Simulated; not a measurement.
BaBrF:

```
Ba Br F
1.0
     4.50800    0.00000    0.00000
     0.00000    4.50800    0.00000
     0.00000    0.00000    7.44100
Ba Br F
2 2 2
Cartesian
  0.0000 2.2540 6.0190
  2.2540 0.0000 1.4220
  0.0000 2.2540 2.6066
  2.2540 0.0000 4.8344
  2.2540 2.2540 0.0000
  0.0000 0.0000 0.0000
```

```yaml
Program: an electronic-structure code
Task: single point
Functional: PBE
Potentials_or_basis: built-in PAW
Cutoff: "420 eV (not typed: the program's choice for these potentials)"
k_mesh: 6 × 6 × 4
Occupations: fermi-dirac, width 0.05 eV
Spin: no spin polarisation
```

On this cell: pressure 1.5 GPa; largest force 0.072 eV/Å; band gap on the k mesh 4.86 eV, direct.

The same run follows on a disturbed copy (atoms moved at random, drawn with an rms of 0.05 Å):

```
Ba Br F
1.0
     4.50800    0.00000    0.00000
     0.00000    4.50800    0.00000
     0.00000    0.00000    7.44100
Ba Br F
2 2 2
Direct
  0.99408 0.50135 0.80663
  0.48884 0.00487 0.18929
  0.00069 0.51137 0.35250
  0.49461 0.99480 0.64741
  0.48349 0.49941 0.00807
  0.00550 0.00049 0.99581
```

**Question.** What changes?

**Answer.** The energy moves by +4.1 meV/atom; pressure 1.5 GPa; largest force 0.286 eV/Å; band gap on the k mesh 4.83 eV, direct.

Forces in eV/Å, atoms in the order of the input:
```
Ba  -0.031 -0.034 -0.001
Ba   0.166 -0.035  0.178
Br  -0.103 -0.091  0.017
Br   0.024  0.082  0.026
F    0.158  0.053 -0.232
F   -0.216  0.025  0.012
```

Stress tensor (GPa, compression positive):
```
 1.49  0.02  0.04
 0.02  1.51 -0.14
 0.04 -0.14  1.64
```

Caveats: spin-orbit coupling is left out, which moves the levels of the heavy elements.

A k mesh can miss the band edges.

Cost: of two timed runs behind this (PBE single point; inputs of 6 atoms), the shorter took 4.8 s of wall time and the longer 19 s, on 2 threads of Intel Xeon at 2.7 GHz. Launch command: `dft run input.yaml --threads 2 --pin off --max-ram 5120MiB --backend cpu --events-out ev --progress --plain --runs-dir out`. The hosts were shared, and the program was a development build.
